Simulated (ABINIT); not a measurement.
**Fe in ABINIT: the effect of functional**

Crystal: Fe.

```xyz
1
Lattice="-1.4430 1.4430 1.4430 1.4430 -1.4430 1.4430 1.4430 1.4430 -1.4430" Properties=species:S:1:pos:R:3 pbc="T T T"
Fe    0.0000    0.0000    0.0000
```

Alike in all runs:

* Program: ABINIT 10.8.3 (patched build)
* Task: band structure
* Potentials or basis: JTH PAW PBE v2.0
* Cutoff: 844 eV
* k mesh: 13 × 13 × 13
* Occupations: fermi-dirac, width 0.05 eV
* Spin: collinear spin, ferromagnetic start
* Starting moments: [3.0] μB

| functional | pressure (GPa) | moment (μB) |
| --- | --- | --- |
| LDA | -25.9 | 2.22 |
| PBEsol | -18.6 | 2.27 |
| RPBE | -4.9 | 2.31 |
| AM05 | ? | ? |
| revPBE | -6.4 | 2.30 |
| PW91 | -11.2 | 2.23 |

Question: What does the run with functional AM05 give?

Answer: Pressure -18.0 GPa; moment 2.34 μB.

Caveats: the PAW data sets were made with another functional, which shifts forces and pressure a little.

Runs at the PBE level aren't shown here.

Timing: 6 timed runs behind this took 52 s to 1.8 min of wall time each (median 54 s), on one thread of Arm Neoverse V2. Of these: LDA band structure, 52 s; AM05 band structure, 1.8 min. Each time covers all that its run computed. The hosts were shared with other jobs, which can slow a run.
